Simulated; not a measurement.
## SiO2: Sn on a Si site

Method: DFT PBE, scalar-relativistic, plane waves, PAW. (420 eV cutoff, 2×2×2 k-mesh, shifted by half a step, Gaussian smearing of 0.01 eV, collinear spin in charge +1, -1 alone)

Host crystal, relaxed:

```xyz
9
Lattice="5.0200 0.0000 0.0000 -2.5100 4.3475 0.0000 0.0000 0.0000 5.5095" Properties=species:S:1:pos:R:3 pbc="T T T"
Si    1.3139    2.2758    0.0000
Si   -1.1961    2.0717    3.6730
Si    2.3922    0.0000    1.8365
O     0.2436    1.8019    4.3777
O     0.8277    3.6576    0.7047
O    -1.0714    3.2356    2.5412
O     1.4386    1.1119    1.1318
O     3.3378    0.6899    2.9683
O     2.7537    2.5456    4.8048
```

Supercell of 36 atoms, rows in host cell vectors: 1 1 -1; 1 1 1; 1 -1 0. Atoms relax at the host's cell, keeping the symmetry that the supercell leaves at the site. The cell is small, so energies carry finite-size errors of tenths of an eV. The host's Kohn–Sham gap is 5.68 eV. Atoms are taken from and returned to the elements' standard states. Charged cells are corrected for image charges with the computed static dielectric tensor (mean 4.6) and aligned with the host's potential at far atoms (alignment terms reach 0.51 eV; the program doubts the alignment in some charges, where it is up to 0.51 eV). No band-filling term is added, and the Fermi level counts from the host's valence band top.

Defect: Sn on a Si site set at (0.523, 0.523, 0.000) of the host cell. In charge -1 some atom moved by up to 0.8 Å, so the relaxed defect can differ in kind from the start. Before relaxation its nearest neighbours are 2 O at 1.62 Å, 2 O at 1.63 Å.

| charge | E_f at the valence band top (eV) | over the neutral state (eV) | moment (μB) | largest move (Å) | atoms near the site |
| --- | --- | --- | --- | --- | --- |
| +1 | 5.22 | 0.30 | 1.00 | 0.35 | 2 O at 1.93 Å, 2 O at 1.94 Å |
| 0 | 4.92 | 0.00 | 0.00 | 0.35 | 4 O at 1.93 Å |
| -1 | 9.43 | 4.51 | 1.00 | 0.80 | 2 O at 2.02 Å, 2 O at 2.06 Å |

Among the charges computed the stable one is 0 at the valence band top, changing to -1 at 4.51 eV. In charge +1 the extra carrier would gain by moving to a band edge of the host, so it isn't bound in the gap.

Time and hardware: 7 of the runs behind this (inputs of 2 to 36 atoms) took 1.4 s to 2.6 min of wall time each (median 39 s), on 1 to 4 threads of Intel Xeon Platinum 8259CL (Skylake/Cascade Lake), where recorded. For example: PBE single point, 4.8 s on 4 threads; PBE relaxation (3 runs), 54 s to 2.6 min each on 4 threads. Launch command of the longest: `dft run input.yaml --threads 4 --pin off --max-ram 10240MiB --backend cpu --events-out ev --progress --plain --runs-dir out`. The times give a sense of scale, and aren't a controlled comparison. Some machines were shared, and the program was a development build.
